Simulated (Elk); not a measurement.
# GaAs (Imm2) in Elk: further runs

The runs below take GaAs through equation of state, with LDA.

Everything below comes from runs of Elk 11.2.3 (patched build). Logs are shortened: lines on timing, memory, paths and dates and some standing lists are left out, and cuts for length are marked.

### 1 The structure

Symmetry: Imm2, No. 44, orthorhombic system. The conventional cell has a = 4.956 Å, b = 5.263 Å, c = 2.970 Å, α = 90.00°, β = 90.00°, γ = 90.00°. As (site symmetry mm2) is surrounded by 4 Ga at 2.67 to 2.69 Å and 2 As at 2.97 Å. Ga (site symmetry mm2) is surrounded by 4 As at 2.67 to 2.69 Å and 2 Ga at 2.97 Å.

Measurements of this composition are mostly on another form, of space group No. 216.

### 2 Equation of state, LDA, 18.20 Å³/atom (volume scaled by 0.94)

Contents of elk.in:

```
tasks
  0

xctype
  3

rgkmax
  10.0

gmaxvr
  20.0

lmaxapw
  10

lmaxo
  10

nrmtscf
  1.5

nxlo
  2

lorbcnd
  .true.

nempty
  8

epspot
  1e-06

epsengy
  1e-05

maxscl
  120

stype
  3

swidth
  0.001837466

tforce
  .true.

sppath
  './'

avec
  -4.58724092173 4.87167744110 2.74864780764
  4.58724092173 -4.87167744110 2.74864780764
  4.58724092173 4.87167744110 -2.74864780764

atoms
  2
  'As.in'
  1
  0.9524160000 0.9524160000 0.0000000000   0.000 0.000 0.000
  'Ga.in'
  1
  0.6020630000 0.1020630000 0.5000000000   0.000 0.000 0.000

ngridk
  10 10 10
```

Contents of As.in:

```
 'As'                                       : spsymb
 'arsenic'                                  : spname
  -33.0000                                  : spzn
   136573.7220                              : spmass
  0.348155E-06    2.3600    44.7786    500    : rminsp, rmt, rmaxsp, nrmt
  12                                        : nstsp
   1   0   1   2.00000  T                   : nsp, lsp, ksp, occsp, spcore
   2   0   1   2.00000  T
   2   1   1   2.00000  T
   2   1   2   4.00000  T
   3   0   1   2.00000  T
   3   1   1   2.00000  T
   3   1   2   4.00000  T
   3   2   2   4.00000  F
   3   2   3   6.00000  F
   4   0   1   2.00000  F
   4   1   1   1.00000  F
   4   1   2   2.00000  F
   1                                        : apword
    0.1500   0  F                           : apwe0, apwdm, apwve
   0                                        : nlx
   5                                        : nlorb
   0   2                                    : lorbl, lorbord
    0.1500   0  F                           : lorbe0, lorbdm, lorbve
    0.1500   1  F
   1   2                                    : lorbl, lorbord
    0.1500   0  F                           : lorbe0, lorbdm, lorbve
    0.1500   1  F
   2   2                                    : lorbl, lorbord
    0.1500   0  F                           : lorbe0, lorbdm, lorbve
    0.1500   1  F
   2   2                                    : lorbl, lorbord
    0.1500   0  F                           : lorbe0, lorbdm, lorbve
   -1.4917   0  T
   0   2                                    : lorbl, lorbord
    0.1500   0  F                           : lorbe0, lorbdm, lorbve
   -0.5401   0  T
```

Contents of Ga.in:

```
 'Ga'                                       : spsymb
 'gallium'                                  : spname
  -31.0000                                  : spzn
   127097.2539                              : spmass
  0.359211E-06    2.3600    55.5610    500    : rminsp, rmt, rmaxsp, nrmt
  11                                        : nstsp
   1   0   1   2.00000  T                   : nsp, lsp, ksp, occsp, spcore
   2   0   1   2.00000  T
   2   1   1   2.00000  T
   2   1   2   4.00000  T
   3   0   1   2.00000  T
   3   1   1   2.00000  T
   3   1   2   4.00000  T
   3   2   2   4.00000  F
   3   2   3   6.00000  F
   4   0   1   2.00000  F
   4   1   1   1.00000  F
   1                                        : apword
    0.1500   0  F                           : apwe0, apwdm, apwve
   0                                        : nlx
   4                                        : nlorb
   0   2                                    : lorbl, lorbord
    0.1500   0  F                           : lorbe0, lorbdm, lorbve
    0.1500   1  F
   1   2                                    : lorbl, lorbord
    0.1500   0  F                           : lorbe0, lorbdm, lorbve
    0.1500   1  F
   2   2                                    : lorbl, lorbord
    0.1500   0  F                           : lorbe0, lorbdm, lorbve
    0.1500   1  F
   2   2                                    : lorbl, lorbord
    0.1500   0  F                           : lorbe0, lorbdm, lorbve
   -0.7036   0  T
```

Potentials or basis: APW+lo converged.

Command:

```console
$ OMP_NUM_THREADS=2 elk
```

INFO.OUT:

```text
┌─────────────────────────┐
│ Elk code version 11.2.3 │
└─────────────────────────┘

All units are atomic (Hartree, Bohr, etc.)

┌─────────────────────────────────────────────────┐
│ Ground-state run starting from atomic densities │
└─────────────────────────────────────────────────┘

Lattice vectors :
  -4.587240922       4.871677441       2.748647808
   4.587240922      -4.871677441       2.748647808
   4.587240922       4.871677441      -2.748647808

Reciprocal lattice vectors :
  0.1116750935E-17  0.6448687729       1.142959329
  0.6848545143      0.1425724260E-16   1.142959329
  0.6848545143      0.6448687729     -0.4406228041E-16

Unit cell volume      :    245.7022665
Brillouin zone volume :    1.009556066

Muffin-tin inner radius fraction :   0.1000000000E-01

Nuclei treated as point charges

Species : 1 (As)
 parameters loaded from : As.in
 name : arsenic
 nuclear charge    :   -33.00000000
 electronic charge :    33.00000000
 atomic mass :    136573.7220
 muffin-tin radius :    2.360000000
 number of radial points in muffin-tin :    749
 inner part over the whole radius :   0.9891395072E-02
 number on inner part of muffin-tin    :    535
 approximate nuclear radius :   0.7712558785E-04
 number of mesh points to nuclear radius :    270
 atomic positions (lattice), magnetic fields (Cartesian) :
  1 :   0.00000000  0.00000000  0.00000000    0.00000000  0.00000000  0.00000000

Species : 2 (Ga)
 parameters loaded from : Ga.in
 name : gallium
 nuclear charge    :   -31.00000000
 electronic charge :    31.00000000
 atomic mass :    127097.2539
 muffin-tin radius :    2.360000000
 number of radial points in muffin-tin :    749
 inner part over the whole radius :   0.9980260441E-02
 number on inner part of muffin-tin    :    535
 approximate nuclear radius :   0.7562051033E-04
 number of mesh points to nuclear radius :    268
 atomic positions (lattice), magnetic fields (Cartesian) :
  1 :   0.64964700  0.14964700  0.50000000    0.00000000  0.00000000  0.00000000

Total number of atoms per unit cell :    2
Total muffin-tin volume :    110.1170616
 ratio of muffin-tin to unit cell volume :   0.4481727545

Spin treatment :
 spin-unpolarised

Number of Bravais lattice symmetries :    8
Number of crystal symmetries         :    4
Crystal has no inversion symmetry
Complex Hermitian eigensolver will be used

k-point grid :     10    10    10
k-point offset :    0.000000000       0.000000000       0.000000000
k-point set is reduced with full crystal symmetry group
[... 91 lines left out ...]
   atom 1                    :    29.50003245     (  0.1001137747E-02)
 total in muffin-tins        :    60.92478622
 total calculated charge     :    63.99880792
 total charge                :    64.00000000
 error                       :   0.1192077645E-02

┌─────────────────┐
│ Loop number : 2 │
└─────────────────┘

Energies :
 Fermi                       :     0.14841576856189
 sum of occupied eigenvalues :     -2420.1977971481
 electron kinetic            :      4285.2252353718
 core electron kinetic       :      3969.6594171846
 Coulomb                     :     -8331.4785159023
 Coulomb potential           :     -6497.6091577242
 nuclear-nuclear             :     -588.88229275223
 electron-nuclear            :     -9000.4541528779
 Madelung                    :     -5082.6739370402
 xc potential                :     -207.81387479573
 exchange                    :     -147.81753613817
 correlation                 :     -5.7486858020281
 electron entropic           :    -0.31770450450628E-03
 total energy                :     -4199.8198201752
[... 9 lines left out ...]
Charges :
 core                        :    36.00000000
 valence                     :    28.00000000
 interstitial                :    3.075212550
 muffin-tins (core leakage)
  species : 1 (As)
   atom 1                    :    31.42287543     (  0.1895686163E-03)
  species : 2 (Ga)
   atom 1                    :    29.50191202     (  0.1000144165E-02)
 total in muffin-tins        :    60.92478745
 total calculated charge     :    63.99880896
 total charge                :    64.00000000
 error                       :   0.1191044146E-02

RMS change in Kohn-Sham potential (target) :   0.5481536696E-01 (  0.1000000000E-05)
Absolute change in total energy (target)   :   0.2290053103E-01 (  0.1000000000E-04)

[... 12 loops left out; their totals and residuals stand in TOTENERGY.OUT and RMSDVS.OUT ...]

┌──────────────────┐
│ Loop number : 15 │
└──────────────────┘

Energies :
 Fermi                       :     0.26285840322827
 sum of occupied eigenvalues :     -2413.9487898633
 electron kinetic            :      4286.9778035829
 core electron kinetic       :      3969.9798770450
 Coulomb                     :     -8332.7275498602
 Coulomb potential           :     -6497.4079635881
 nuclear-nuclear             :     -588.88229275223
 electron-nuclear            :     -9003.2821676056
 Madelung                    :     -5084.0235680662
 xc potential                :     -203.51862985807
 exchange                    :     -147.90574334746
 correlation                 :     -5.7506219942361
 electron entropic           :    -0.34655519577237E-03
 total energy                :     -4199.4064581742
[... 9 lines left out ...]
Charges :
 core                        :    36.00000000
 valence                     :    28.00000000
 interstitial                :    3.070881997
 muffin-tins (core leakage)
  species : 1 (As)
   atom 1                    :    31.34846731     (  0.1851063060E-03)
  species : 2 (Ga)
   atom 1                    :    29.58065069     (  0.9552527110E-03)
 total in muffin-tins        :    60.92911800
 total calculated charge     :    63.99885868
 total charge                :    64.00000000
 error                       :   0.1141319545E-02

RMS change in Kohn-Sham potential (target) :   0.1465190996E-07 (  0.1000000000E-05)
Absolute change in total energy (target)   :   0.6094947821E-05 (  0.1000000000E-04)

Convergence targets achieved

┌──────────────────┐
│ Loop number : 16 │
└──────────────────┘

Energies :
 Fermi                       :     0.26285840412443
 sum of occupied eigenvalues :     -2413.9487903780
 electron kinetic            :      4286.9778029044
 core electron kinetic       :      3969.9798765164
 Coulomb                     :     -8332.7275496793
 Coulomb potential           :     -6497.4079636320
 nuclear-nuclear             :     -588.88229275223
 electron-nuclear            :     -9003.2821675982
 Madelung                    :     -5084.0235678633
 xc potential                :     -203.51862965039
 exchange                    :     -147.90574335256
 correlation                 :     -5.7506219947708
 electron entropic           :    -0.34655519123806E-03
 total energy                :     -4199.4064586775
[... 9 lines left out ...]
Charges :
 core                        :    36.00000000
 valence                     :    28.00000000
 interstitial                :    3.070881981
 muffin-tins (core leakage)
  species : 1 (As)
   atom 1                    :    31.34846732     (  0.1851062975E-03)
  species : 2 (Ga)
   atom 1                    :    29.58065070     (  0.9552526790E-03)
 total in muffin-tins        :    60.92911802
 total calculated charge     :    63.99885868
 total charge                :    64.00000000
 error                       :   0.1141319503E-02

┌──────────────────────────────┐
│ Self-consistent loop stopped │
└──────────────────────────────┘

Warning : core states of species 1 leak from the muffin-tin :   0.1851062975E-03

Warning : core states of species 2 leak from the muffin-tin :   0.9552526790E-03

Wrote STATE.OUT

Forces :
 species :    1 (As)
  atom :    1
   Hellmann-Feynman          :    -0.00000000    0.00000000    0.01825339
   IBS                       :     0.00000000   -0.00000000   -0.01867222
   total force               :     0.00000000   -0.00000000   -0.00041883
   total magnitude           :     0.00041883
 species :    2 (Ga)
  atom :    1
   Hellmann-Feynman          :    -0.00000000    0.00000000    0.01921559
   IBS                       :     0.00000000   -0.00000000   -0.01879676
   total force               :    -0.00000000    0.00000000    0.00041883
   total magnitude           :     0.00041883
```

Wall time 12 min (2 threads of Arm Neoverse V2, shared host); peak memory 0.32 GiB.

What came out:

```
Free energy                          : -114271.6712 eV
Largest force                        : 0.022 eV/Å
Band gap on the k mesh               : none (metal or under the smearing width)
Density of states at the Fermi level : 1.21 states/eV per cell
```

Caveat: some core charge leaks from the spheres.

### 3 Equation of state, LDA, 18.59 Å³/atom (volume scaled by 0.96)

Changes to elk.in since step 2:

```diff
@@ -52,5 +52,5 @@
 avec
-  -4.58724092173 4.87167744110 2.74864780764
-  4.58724092173 -4.87167744110 2.74864780764
-  4.58724092173 4.87167744110 -2.74864780764
+  -4.61954649961 4.90598615891 2.76800512006
+  4.61954649961 -4.90598615891 2.76800512006
+  4.61954649961 4.90598615891 -2.76800512006
```

As.in is that of step 2.

Ga.in is that of step 2.

Potentials or basis: APW+lo converged.

Command:

```console
$ OMP_NUM_THREADS=2 elk
```

Wall time 13 min (2 threads of Arm Neoverse V2, shared host); peak memory 0.32 GiB.

It converged, with:

```yaml
Free_energy: -114271.6598 eV
Largest_force: 0.024 eV/Å
Band_gap_on_the_k_mesh: none (metal or under the smearing width)
Density_of_states_at_the_Fermi_level: 1.20 states/eV per cell
```

Caveat: some core charge leaks from the spheres.

### 4 Equation of state, LDA, 18.98 Å³/atom (volume scaled by 0.98)

Changes to elk.in since step 3:

```diff
@@ -52,5 +52,5 @@
 avec
-  -4.61954649961 4.90598615891 2.76800512006
-  4.61954649961 -4.90598615891 2.76800512006
-  4.61954649961 4.90598615891 -2.76800512006
+  -4.65140644776 4.93982161560 2.78709541381
+  4.65140644776 -4.93982161560 2.78709541381
+  4.65140644776 4.93982161560 -2.78709541381
```

As.in is that of step 3.

Ga.in is that of step 3.

Command:

```console
$ OMP_NUM_THREADS=2 elk
```

Run time: 13 min. Hardware: 2 threads of Arm Neoverse V2, shared host; peak memory 0.31 GiB.

The run converged. Its results:

```yaml
Free_energy: -114271.6418 eV
Largest_force: 0.026 eV/Å
Band_gap_on_the_k_mesh: none (metal or under the smearing width)
Density_of_states_at_the_Fermi_level: 1.18 states/eV per cell
```

Caveat: some core charge leaks from the spheres.

### 5 Equation of state, LDA, 19.37 Å³/atom

Changes to elk.in since step 4:

```diff
@@ -52,5 +52,5 @@
 avec
-  -4.65140644776 4.93982161560 2.78709541381
-  4.65140644776 -4.93982161560 2.78709541381
-  4.65140644776 4.93982161560 -2.78709541381
+  -4.68283582313 4.97319980108 2.80592771081
+  4.68283582313 -4.97319980108 2.80592771081
+  4.68283582313 4.97319980108 -2.80592771081
```

As.in is that of step 4.

Ga.in is that of step 4.

Command:

```console
$ OMP_NUM_THREADS=2 elk
```

Wall time 13 min (2 threads of Arm Neoverse V2, shared host); peak memory 0.32 GiB.

The run converged. Its results:

```
Free energy                          : -114271.6178 eV
Largest force                        : 0.028 eV/Å
Band gap on the k mesh               : none (metal or under the smearing width)
Density of states at the Fermi level : 1.17 states/eV per cell
```

Caveat: some core charge leaks from the spheres.

### 6 Equation of state, LDA, 19.75 Å³/atom (volume scaled by 1.02)

Changes to elk.in since step 5:

```diff
@@ -52,5 +52,5 @@
 avec
-  -4.68283582313 4.97319980108 2.80592771081
-  4.68283582313 -4.97319980108 2.80592771081
-  4.68283582313 4.97319980108 -2.80592771081
+  -4.71384888466 5.00613585887 2.82451055507
+  4.71384888466 -5.00613585887 2.82451055507
+  4.71384888466 5.00613585887 -2.82451055507
```

As.in is that of step 5.

Ga.in is that of step 5.

Potentials or basis: APW+lo converged.

Command:

```console
$ OMP_NUM_THREADS=2 elk
```

Wall time 13 min (2 threads of Arm Neoverse V2, shared host); peak memory 0.32 GiB.

The run converged. Its results:

| Quantity | Value |
| --- | --- |
| Free energy | -114271.5886 eV |
| Largest force | 0.030 eV/Å |
| Band gap on the k mesh | none (metal or under the smearing width) |
| Density of states at the Fermi level | 1.18 states/eV per cell |

Caveat: some core charge leaks from the spheres.

### 7 Equation of state, LDA, 20.14 Å³/atom (volume scaled by 1.04)

Changes to elk.in since step 6:

```diff
@@ -52,5 +52,5 @@
 avec
-  -4.71384888466 5.00613585887 2.82451055507
-  4.71384888466 -5.00613585887 2.82451055507
-  4.71384888466 5.00613585887 -2.82451055507
+  -4.74445915068 5.03864414560 2.84285204673
+  4.74445915068 -5.03864414560 2.84285204673
+  4.74445915068 5.03864414560 -2.84285204673
```

As.in is that of step 6.

Ga.in is that of step 6.

Command:

```console
$ OMP_NUM_THREADS=2 elk
```

It took 14 min on 2 threads of Arm Neoverse V2, shared host; peak memory 0.32 GiB.

The run converged. Its results:

- Free energy: -114271.5547 eV
- Largest force: 0.031 eV/Å
- Band gap on the k mesh: none (metal or under the smearing width)
- Density of states at the Fermi level: 1.20 states/eV per cell

Caveat: some core charge leaks from the spheres.

### 8 Equation of state, LDA

Potentials or basis: APW+lo converged.

No new run: the results of the series are fitted here.

Results:

| Property | Result |
| --- | --- |
| Equilibrium volume | 17.83 Å³/atom (rough: see the caveat) |
| Bulk modulus at fixed shape and positions | 81 GPa (rough) |

Energy against volume, from the lowest point:
```
volume (Å³/atom)  energy (meV/atom)
          18.205               0.00
          18.592               5.67
          18.979              14.68
          19.367              26.67
          19.754              41.30
          20.141              58.25
```

Caveat: the minimum lies near or beyond the end of the volumes run; the cell was scaled at fixed shape and fractional positions, which overstates the stiffness of a crystal with free parameters, most of all of layers and chains.
